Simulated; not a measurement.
# NiS (P6_3/mmc): band structure with HSEsol

Aim: the band structure of NiS with HSEsol.

All numbers are computed with an electronic-structure code; they aren't measurements. Logs are shortened: lines on timing, memory, paths and dates and some standing lists are left out, and cuts for length are marked.

## Step 1: The crystal as given

The structure is hexagonal, space group P6_3/mmc (No. 194). Conventional cell: a = 3.425 Å, b = 3.425 Å, c = 5.340 Å, α = 90.00°, β = 90.00°, γ = 120.00°. Ni (site symmetry -3m) has 6 S at 2.39 Å and 2 Ni at 2.67 Å as nearest neighbours. S (site symmetry -6m2) is surrounded by 6 Ni at 2.39 Å.

## Step 2: Band structure, HSEsol, collinear spin, ferromagnetic start

The input, input.yaml:

```yaml
crystal:
  lattice:
    - [3.425, 0.0, 0.0]
    - [-1.7125, 2.966137008, 0.0]
    - [0.0, 0.0, 5.34]
  atoms:
    - { symbol: Ni, position: [0.0, 0.0, 0.5], spin: 1.0 }
    - { symbol: Ni, position: [0.0, 0.0, 0.0], spin: 1.0 }
    - { symbol: S, position: [0.6666666667, 0.3333333333, 0.75] }
    - { symbol: S, position: [0.3333333333, 0.6666666667, 0.25] }
hamiltonian:
  xc:
    exchange: hjs_pbesol
    correlation: pbesol
    exx: { coeff: 0.25, omega: 0.207 }
  pseudopotentials: { kind: paw }
magnetization:
  spin_polarized: true
kpoints:
  mp_grid: { grid: [5, 5, 3] }
  band_path:
    path:
      - [[0.0, 0.0, 0.0], [0.5, 0.0, 0.0], [0.3333333333, 0.3333333333, 0.0], [0.0, 0.0, 0.0], [0.0, 0.0, 0.5], [0.5, 0.0, 0.5], [0.3333333333, 0.3333333333, 0.5], [0.0, 0.0, 0.5]]
      - [[0.5, 0.0, 0.5], [0.5, 0.0, 0.0]]
      - [[0.3333333333, 0.3333333333, 0.0], [0.3333333333, 0.3333333333, 0.5]]
    npoints: 4
scf:
  occupations: { method: fermi_dirac, width: 0.05 }
  n_extra_bands: 10
output:
  forces: true
  stress: true
  eigenvalues: true
  fatbands: false
```

Potentials or basis: built-in PAW.

Launch:

```
$ dft run input.yaml --threads 2 --pin off --max-ram 5632MiB --backend cpu --events-out ev --progress --plain --runs-dir out
```

Standard output:

```text
Warning: output.stress: scf.convergence.dr2_threshold = 1e-7 eV (the SCF's general default) is looser than the 4e-10 eV advised for a printed stress (1e-10 eV for each atom of the cell: 4). What an SCF threshold leaves in a stress goes as its square root, and in the free energy as the threshold itself, and one threshold admits the most on a small cell: of the crystals measured, under no hybrid functional and no lock of the moments, on runs that ended without the residual-converged pass, on stresses that held no estimate of that error, the worst erred by over 100 MPa in a component at 1e-7 eV an atom and by under 5 at 1e-10. Set scf.convergence.dr2_threshold to 4e-10 eV or tighter. The threshold is an SCF's pass mark: one that does not reach it within its budget of iterations ends unconverged, or closes short of it on a stop that the run arms, and scf.convergence.dr2_threshold's page says what that costs each kind of run
Warning: output.stress: scf.exx.energy_threshold = 1e-6 eV is looser than the 4e-8 eV advised for a stress under a hybrid functional (1e-8 eV for each atom of the cell: 4). Every SCF of the exchange loop can meet its threshold on dr2 while the loop round them stops early: no threshold on dr2 bounds what that leaves in the stress. Set scf.exx.energy_threshold to 4e-8 eV or tighter. The threshold is the loop's pass mark: a loop that does not reach it within its budget of cycles ends unconverged, and scf.exx.energy_threshold's page has the law
Warning: RAYON_NUM_THREADS=2 ignored (pool sized by the plan → 2); use --threads N
scf.n_extra_bands = 10 over 24 filled bands (N_el = 48.0): the run solves 34 bands
Engine: dft, x86_64-unknown-linux-gnu
Pseudopotentials: kind: paw
Pseudopotential: Ni, paw, valence charge 18, recommended cutoff 420 eV (normal), Ni.paw
Pseudopotential: S, paw, valence charge 6, recommended cutoff 420 eV (normal), S.paw
Functional definition: unnamed
  parameter a_1 = 0.25
  parameter omega_1 = 0.207/angstrom
  exchange = pbe_x(mu = 0.12345679012345678) + (-a_1)*hjs_pbesol_x_sr(omega_1) + a_1*exact_x_sr(omega_1)
  correlation = pbe_c(beta = 0.046)
Crystal: 4 atoms, lattice volume = 54.249 Å³
Basis set: ecut = 420 eV, 1085 PW (Γ), exchange–correlation on 48×48×72 points (8 copies of the dense FFT grid, shifted against one another)
Bands: 34, of which v1, the nominal top of the filled ones, is band 24 counted from 1 (23 counted from 0)
Symmetry: 24 space group operations
Space group: P63/mmc (ITA 194), of the structure as read, at distance tolerance 3.8e-5 Å
Magnetic group: BNS 194.263 (UNI 1493), of the structure as read, at distance tolerance 3.8e-5 Å
k-points: 10 of 75
Non-local potential: Ni, projectors of the file, l = 0: 3, l = 1: 2, l = 2: 3, l = 3: 1
Non-local potential: S, projectors of the file, l = 0: 2, l = 1: 2, l = 2: 2
PAW form: soft (Blöchl's): semilocal exchange-correlation on the pseudo side does not see the compensation charge
PAW frozen core: Ni, regenerated for the run's functional, and the local potential with it (the file was generated under x = pbe(κ = 0.804, μ = 0.2195149727645171), c = pbe(β = 0.06672455060314922))
PAW frozen core: S, regenerated for the run's functional, and the local potential with it (the file was generated under x = pbe(κ = 0.804, μ = 0.2195149727645171), c = pbe(β = 0.06672455060314922))
PAW one-centre angular grid: Ni, 590 points (default); XC on 64 Gauss nodes
PAW one-centre angular grid: S, 110 points (default); XC on 64 Gauss nodes
Initial density: superposition of atomic densities (chi_scale 0.1, normalization cell)
Starting moments: Σ|m| = 2 μB on 2 of 4 sites
Initial wavefunctions: pseudopotential atomic-orbital guess
Functional: x = pbesol(κ = 0.804, μ = 0.12345679012345678), c = pbesol(β = 0.046), warm-up for x = hjs_pbesol + 0.25 (exact − hjs_pbesol) at short range (ω = 0.207 Å⁻¹), c = pbesol(β = 0.046)
iter 1 solved again at ethr=1.78e-2 eV; its pass at ethr=1.00e-1 eV (dr2=8.55e0 eV) is discarded
SCF iter   1: F=—  HF=-13381.999125 eV  |F-HF|=—  |Δ(HF+E_count)|=         —  Δρ=1.28e-1 (↑2.27e-2 ↓1.28e-1)  dr2=8.75e0  dr2_m=1.71e0  M=0.655 μB ∫|m|=0.665 μB  β_m=0.30  ethr=1.78e-2  ⟨swp⟩=2.1  Hψ=3443  notcnv=0
preconditioner: auto → Kerker (q_TF=auto, 2.673 Å⁻¹)  [metal: Δε(μ)=0.027 eV  Ē_g=11.198 eV  σ=0.050 eV  W_gap=0.13  n_scr=22 (ndim 8)  ℏωp=28.5 eV  f_vac=0.000  D(μ)=3.08/eV (n_scr^D=34)]
spin=Collinear: Kerker preconditioning applied to the charge; magnetization (m = ρ↑ − ρ↓) channel mixes plain (no charge-response kernel on spin).
iter 2 solved again at ethr=6.70e-4 eV; its pass at ethr=1.78e-2 eV (dr2=3.22e-1 eV) is discarded
SCF iter   2: F=—  HF=-13381.255706 eV  |F-HF|=—  |Δ(HF+E_count)|=   7.43e-1  Δρ=4.95e-2 (↑4.95e-2 ↓3.31e-2)  dr2=3.54e-1  dr2_m=6.42e-1  M=0.741 μB ∫|m|=0.756 μB  β_m=0.30  ethr=6.70e-4  ⟨swp⟩=3.6  Hψ=3026  notcnv=0  defer=5
SCF iter   3: F=—  HF=-13381.160824 eV  |F-HF|=—  |Δ(HF+E_count)|=   9.49e-2  Δρ=4.36e-2 (↑2.78e-2 ↓4.36e-2)  dr2=4.51e-1  dr2_m=5.51e-1  M=0.562 μB ∫|m|=0.583 μB  β_m=0.30  ethr=6.70e-4  ⟨swp⟩=3.3  Hψ=1620  notcnv=0  defer=3
SCF iter   4: F=—  HF=-13381.060912 eV  |F-HF|=—  |Δ(HF+E_count)|=   9.99e-2  Δρ=3.15e-2 (↑3.15e-2 ↓1.77e-2)  dr2=1.16e-1  dr2_m=2.89e-1  M=0.549 μB ∫|m|=0.565 μB  β_m=0.30  ethr=6.70e-4  ⟨swp⟩=3.3  Hψ=1571  notcnv=0  defer=4
SCF iter   5: F=—  HF=-13381.082308 eV  |F-HF|=—  |Δ(HF+E_count)|=   2.14e-2  Δρ=2.52e-2 (↑2.52e-2 ↓1.79e-2)  dr2=3.51e-2  dr2_m=2.27e-1  M=0.454 μB ∫|m|=0.473 μB  β_m=0.30  ethr=2.42e-4  ⟨swp⟩=2.4  Hψ=1367  notcnv=0  defer=5
SCF iter   6: F=—  HF=-13381.094462 eV  |F-HF|=—  |Δ(HF+E_count)|=   1.22e-2  Δρ=1.86e-2 (↑1.70e-2 ↓1.86e-2)  dr2=1.73e-3  dr2_m=1.57e-1  M=0.401 μB ∫|m|=0.417 μB  β_m=0.30  ethr=7.31e-5  ⟨swp⟩=3.5  Hψ=1614  notcnv=0  defer=9
SCF iter   7: F=—  HF=-13381.105194 eV  |F-HF|=—  |Δ(HF+E_count)|=   1.07e-2  Δρ=1.48e-2 (↑1.43e-2 ↓1.48e-2)  dr2=5.71e-4  dr2_m=1.05e-1  M=0.366 μB ∫|m|=0.377 μB  β_m=0.30  ethr=3.60e-6  ⟨swp⟩=3.8  Hψ=1512  notcnv=0  defer=5
[... 216 lines left out ...]
SCF 13 converged in 2 iterations: F = -13409.222421 eV  dr2 = 2.71e-10
hybrid outer 12: dexx = +8.036e-12 eV, tail = 1.38e-9 eV
Exchange kernel: α = 0.2500, screened, ω = 0.2070 Å⁻¹, Wigner–Seitz truncation, v(0) = 1044.8140 eV·Å³, q-mesh 5×5×3, nearest image of the exchange supercell L = 16.02 Å, pair-density grid 15×15×24, without the augmentation charges, whose exchange is taken in its separable form by FFT convolution over the k-point mesh (sized by the pseudopotential files, 20×20×36 at the most), smooth part of the exact exchange by density-matrix convolution
Frozen-core exchange: fock
SCF iter   1: F=—  HF=-13409.222421 eV  |F-HF|=—  |Δ(HF+E_count)|=         —  Δρ=9.52e-7 (↑2.89e-7 ↓9.52e-7)  dr2=2.56e-10  dr2_m=1.35e-10  M=3.990 μB ∫|m|=4.030 μB  β_m=0.30  ethr=2.78e-10  ⟨swp⟩=4.5  Hψ=1409  notcnv=0
SCF iter   2: F=-13409.222421 eV  HF=-13409.222421 eV  |F-HF|=8.55e-11  |Δ(HF+E_count)|=  6.91e-11  Δρ=6.54e-7 (↑2.11e-7 ↓6.54e-7)  dr2=1.01e-10  dr2_m=6.87e-11  M=3.990 μB ∫|m|=4.030 μB  ethr=1.33e-12 (applied; sched 1.00e-12)  ⟨swp⟩=2.2  Hψ=1170  notcnv=0
SCF 14 converged in 2 iterations: F = -13409.222421 eV  dr2 = 1.01e-10
  Residual-converged pass: ⟨swp⟩=2.0  Hψ=946  notcnv=0  max |occ|·‖R‖ = 2.4e-6 eV (tolerance 2.4e-6 eV)  dr2=9.88e-11  dr2_m=6.89e-11  dr2_onsite=3.13e-11  max |Δocc| = 2.0e-13
hybrid outer 13: dexx = +2.392e-12 eV, tail = 5.78e-10 eV, Δε = 3.03e-6 eV (about 1.76e-5 eV left of the loop's levels)
at 7 of the mixer's solves, all of them in the SCFs whose states led to this one, it left a direction of its history that read negative out of its fit and stepped the other way along it
NSCF: frozen V_eff on 39 k-points
this state was not tested for a lower state beside it, because the functional holds exact exchange (a hybrid, or Hartree-Fock), whose exchange loop this test does not read (fock_operator); the stability check (scf.self_checks: high) cannot read this state: a pseudopotential is PAW: the check reads norm-conserving sets alone
hybrid SCF converged: 13 outer / 116 inner (+17 warm-up), last move |dexx| = 2.39e-12 eV, tail = 5.78e-10 eV
Magnetization: 3.9899 μB (25.9949 up, 22.0051 down)
Absolute magnetization: 4.0278 μB (∫|ρ↑−ρ↓|, with the PAW one-centre terms)
Spin contamination: 0.0159 ħ² per cell (⟨S²⟩ above its minimum at these occupations)
Per-site moments (μB) at R_I (Å): [(1.5718293612446912, 0.9841763609148467), (1.5718293612446907, 0.9841763609148467), (0.32152914116405956, 0.9841763609148467), (0.32152914116405945, 0.9841763609148467)]
Free energy (F): -13409.222421 eV
Frozen-core exchange: fock
Harris-Foulkes:  -13409.222421 eV  (|F-HF|=8.55e-11)
Internal energy: -13409.220432 eV  (E = F + TS)
E sigma→0 (E₀):  -13409.221427 eV
Entropy (-TS):   -0.001990 eV (-0.497 meV/atom)
Fermi energy:    12.754322 eV
--- Per-component energies (eV) ---
  E_band       = -864.243225
  E_kinetic    = 775.889278
  E_local      = -8947.244576  (includes V_loc(G=0)·N_el)
  E_nonlocal   = 1347.302754
  E_hartree    = 3783.630622
  E_xc         = -290.785039
  E_vxc        = -314.521940  (∫ρ·V_xc dr)
  E_exx        = -217.404435  (= α·E_x^exact, valence–valence)
  E_paw        = -4249.345210  (= ΣΔE_a)
  E_vpaw       = -858.121908  (= ΣTr[D̂ρ^β])
  E_aug_tail   = 0.000891  (compensation charges beyond the density's cutoff)
  E_ewald      = -5611.027025
  E_core_change = -0.237691  (= ΣΔE_core)
  E_smearing   = -0.001990  (= −TS)
  E_closure    = -0.000000  (closes the sum)
  Σ components = -13409.222421   (vs F -13409.222421, Δ=1.82e-12)
--- Forces (eV/Å), atoms counted from 1 ---
  atom   1  Ni     0.00000000    -0.00000000     0.00000000
  atom   2  Ni    -0.00000000    -0.00000000     0.00000000
  atom   3  S      0.00000000    -0.00000000    -0.00000000
  atom   4  S      0.00000000     0.00000000     0.00000000
  max |Σ_I F_I| component: 1.85e-17 eV/Å
--- Stress (GPa, compression-positive) ---
        8.205728      -0.000000       0.000000
        0.000000       8.205728       0.000000
        0.000000       0.000000      10.624117
  P = ⅓ Tr σ = 9.0119 GPa (90.119 kbar)
--- Band table (eV; the first three rows and the last of 20) ---
  k-point 0 ↑: bands = ["-99.0847", "-99.0802", "-58.0856", "-58.0523", "-58.0523", "-58.0473", "-58.0473", "-58.0299", "-4.8009", "-2.2450", "3.6246", "4.7785", "4.7785", "6.1115", "6.1115", "6.1804", "6.7934", "6.7934", "7.3881", "7.3881", "8.8531", "10.8307", "10.8307", "11.5321", "12.4657", "12.4657", "16.8844", "17.6707", "20.1313", "20.1313", "23.3385", "23.8704", "23.8704", "24.1761"]
  k-point 1 ↑: bands = ["-99.0836", "-99.0813", "-58.0717", "-58.0510", "-58.0510", "-58.0485", "-58.0485", "-58.0438", "-4.3370", "-3.1356", "5.0118", "5.0486", "5.0486", "5.6979", "5.6979", "6.2486", "6.9327", "6.9327", "7.2271", "7.2271", "8.6298", "9.7643", "11.3657", "11.3657", "12.1653", "12.1653", "17.6814", "18.7045", "20.2375", "20.2375", "21.3876", "21.3876", "22.2908", "23.7954"]
  k-point 2 ↑: bands = ["-99.0847", "-99.0801", "-58.0853", "-58.0532", "-58.0525", "-58.0481", "-58.0474", "-58.0297", "-4.2730", "-2.1392", "4.2566", "4.8121", "5.0051", "5.8221", "5.9370", "6.1797", "6.4098", "6.7844", "7.3323", "7.4419", "8.7672", "8.9034", "10.0430", "10.6750", "11.8070", "12.4868", "18.1325", "19.2710", "19.9680", "20.5300", "21.3930", "21.6249", "21.9727", "24.1422"]
  k-point 9 ↓: bands = ["-96.5371", "-96.5343", "-55.3555", "-55.3216", "-55.3123", "-55.3114", "-55.3094", "-55.3076", "-1.6111", "-1.4604", "4.7358", "5.4972", "6.4036", "7.2300", "8.0543", "8.2805", "8.3827", "8.8732", "9.0670", "9.2854", "9.4879", "9.6034", "13.5279", "13.9865", "15.3988", "15.8147", "18.1767", "19.7173", "19.8140", "20.7768", "21.6749", "23.6849", "24.9509", "25.0876"]
```

Wall time 18 min (2 threads of Intel Xeon at 2.50GHz (Skylake/Cascade Lake), shared host); peak memory 0.97 GiB.

Results:

- Free energy: -13409.2224 eV
- Pressure: 9.0 GPa
- Band gap on the k mesh: 0.24 eV, indirect (least direct gap 0.39 eV)
- Band gap along the path: 0.22 eV, indirect (least direct gap 0.39 eV)
- Net moment: 3.99 μB per cell
- Absolute moment: 4.03 μB per cell
- Site moments: Ni +1.57; S +0.32 μB

Levels at the corners of the path, in eV from the valence-band top:
Spin up:
| point | band 24 | band 25 | band 26 | band 27 | band 28 | band 29 |
| --- | --- | --- | --- | --- | --- | --- |
| Γ | -1.11 | -0.17 | -0.17 | 4.25 | 5.03 | 7.49 |
| M | -4.29 | -1.55 | 0.00 | 4.86 | 5.13 | 5.20 |
| K | -3.17 | -2.92 | -2.92 | 2.90 | 8.54 | 9.34 |
| Γ | -1.11 | -0.17 | -0.17 | 4.25 | 5.03 | 7.49 |
| A | -0.83 | -0.83 | -0.83 | 5.78 | 5.78 | 7.99 |
| L | -2.24 | -1.67 | -1.67 | 4.02 | 4.02 | 6.77 |
| H | -4.28 | -0.35 | -0.35 | 5.98 | 5.98 | 6.76 |
| A | -0.83 | -0.83 | -0.83 | 5.78 | 5.78 | 7.99 |
| L | -2.24 | -1.67 | -1.67 | 4.02 | 4.02 | 6.77 |
| M | -4.29 | -1.55 | 0.00 | 4.86 | 5.13 | 5.20 |
| K | -3.17 | -2.92 | -2.92 | 2.90 | 8.54 | 9.34 |
| H | -4.28 | -0.35 | -0.35 | 5.98 | 5.98 | 6.76 |
Spin down:
```tsv
point	band 20	band 21	band 22	band 23	band 24	band 25
Γ	-1.11	-1.11	-0.32	0.22	0.22	3.64
M	-3.57	-3.27	-2.67	0.54	1.82	2.08
K	-3.29	-3.23	-3.23	1.28	1.28	1.98
Γ	-1.11	-1.11	-0.32	0.22	0.22	3.64
A	-3.03	-2.83	-2.83	2.62	2.62	2.62
L	-3.29	-3.14	-3.14	1.68	1.68	2.75
H	-3.75	-3.09	-3.09	0.96	0.96	3.72
A	-3.03	-2.83	-2.83	2.62	2.62	2.62
L	-3.29	-3.14	-3.14	1.68	1.68	2.75
M	-3.57	-3.27	-2.67	0.54	1.82	2.08
K	-3.29	-3.23	-3.23	1.28	1.28	1.98
H	-3.75	-3.09	-3.09	0.96	0.96	3.72
```

Caveat: the k mesh is coarse (spacing up to 0.42 Å⁻¹), so the values aren't converged, least of all with exact exchange; the magnetic or orbital state may not be the lowest; the PAW data sets come from PBE, with cores solved anew for the run's functional, which leaves a small shift of forces and pressure; the thresholds are loose for stress.
